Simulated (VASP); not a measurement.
Set up this calculation in VASP 6.6.1, as the native input.

```yaml
Task: single point
Functional: PBE
Dispersion: D3(BJ)
Potentials_or_basis: VASP PAW PBE potentials, release 64 (Tl_d, Br)
Cutoff: 520 eV
k_mesh: 8 × 8 × 8
Occupations: gaussian, width 0.02 eV
Spin: no spin polarisation
Dipole_correction: no
Further_INCAR_settings: ALGO = Normal; EDIFF = 1e-06; NBANDS = 17
```

The structure of TlBr lies in POSCAR:

```
TlBr
1.0
    0.0000000000      3.3887568615      3.3887568615
    3.3887568615      0.0000000000      3.3887568615
    3.3887568615      3.3887568615      0.0000000000
Tl Br
1 1
Direct
    0.0000000000      0.0000000000      0.0000000000
    0.5000000000      0.5000000000      0.5000000000
```

The cell comes from a database or a generator and needn't be the stable form of this composition.

One way to write it, as run:

INCAR

```
PREC = Accurate
ENCUT = 520
EDIFF = 1E-6
ISMEAR = 0
SIGMA = 0.02
LREAL = F
LASPH = T
NELM = 100
ALGO = Normal
ISIF = 2
LWAVE = F
LCHARG = F
GGA = PE
IVDW = 12
NBANDS = 17
```

KPOINTS

```
regular mesh
0
Gamma
  8 8 8
```

Potentials or basis: VASP PAW PBE potentials, release 64 (Tl_d, Br).

Command:

```bash
$ cat potpaw_PBE.64/Tl_d/POTCAR potpaw_PBE.64/Br/POTCAR > POTCAR
$ mpirun -np 1 vasp_std > vasp.out
```

It gave:

```
Pressure                   : 0.0 GPa
Band gap on the k mesh     : 2.31 eV, direct
Dispersion energy per atom : -0.242 eV
```

Caveat: spin-orbit coupling is left out, which as a rule narrows the gap of such compounds by several tenths of an eV.

It took 24 s on 1 thread of AMD EPYC 9R14 (Zen 4) (shared host), peak memory 0.2 GiB.
